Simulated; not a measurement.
The system is SnSeS.

```
Sn Se S
1.0
     3.76020    0.00000    0.00000
    -1.88010    3.25643    0.00000
     0.00000    0.00000    6.36403
Sn Se S
1 1 1
Direct
  0.33333 0.66667 0.00765
  0.00000 0.00000 0.75771
  0.66667 0.33333 0.23464
```

The cell comes from a database or a generator and needn't be the stable form of this composition.

- Program: an electronic-structure code
- Task: relaxation of cell and atoms
- Functional: PBEsol
- Dispersion: D3(BJ)
- Potentials or basis: built-in PAW
- Cutoff: 420 eV (not typed: the program's choice for these potentials)
- k mesh: 8 × 8 × 4
- Occupations: fermi-dirac, width 0.05 eV
- Spin: no spin polarisation

At the start: volume 25.98 Å³/atom.

Task: How do energy, volume and symmetry change on relaxing?

Result: It ends after 7 steps and the volume is 22.49 Å³/atom (-13.4 %); space group P3m1 (No. 156, to 0.05 Å).

Step by step:
```csv
step,energy change (eV),largest force (eV/Å),volume (Å³)
1,0.0000,0.0633,77.93
2,-0.0246,0.4682,67.80
3,-0.0903,0.2252,69.80
4,-0.1132,0.0736,67.69
5,-0.1148,0.0124,67.39
6,-0.1148,0.0033,67.47
7,-0.1130,0.0029,67.47
```

Final structure:
```xyz
3
Lattice="3.7075 0.0000 0.0000 -1.8537 3.2108 0.0000 0.0000 0.0000 5.6682" Properties=species:S:1:pos:R:3 pbc="T T T"
Sn    0.0000    2.1405    0.0466
Se    0.0000    0.0000    4.1146
S     1.8537    1.0703    1.5070
```

Caveat: the plane-wave basis is chosen anew once the cell has moved, so the energies of steps on either side of that aren't comparable; the PAW data sets come from PBE, with cores solved anew for the run's functional, which leaves a small shift of forces and pressure.

The PBEsol+D3(BJ) cell relaxation behind this (3 atoms in its input) needed 35 s of wall time on 2 threads of AMD EPYC (Zen 3), with a peak memory of 0.47 GiB. The command was `dft run input.yaml --threads 2 --pin off --max-ram 5632MiB --backend cpu --events-out ev --progress --plain --runs-dir out`. The host was shared with other jobs. The program was a development build.
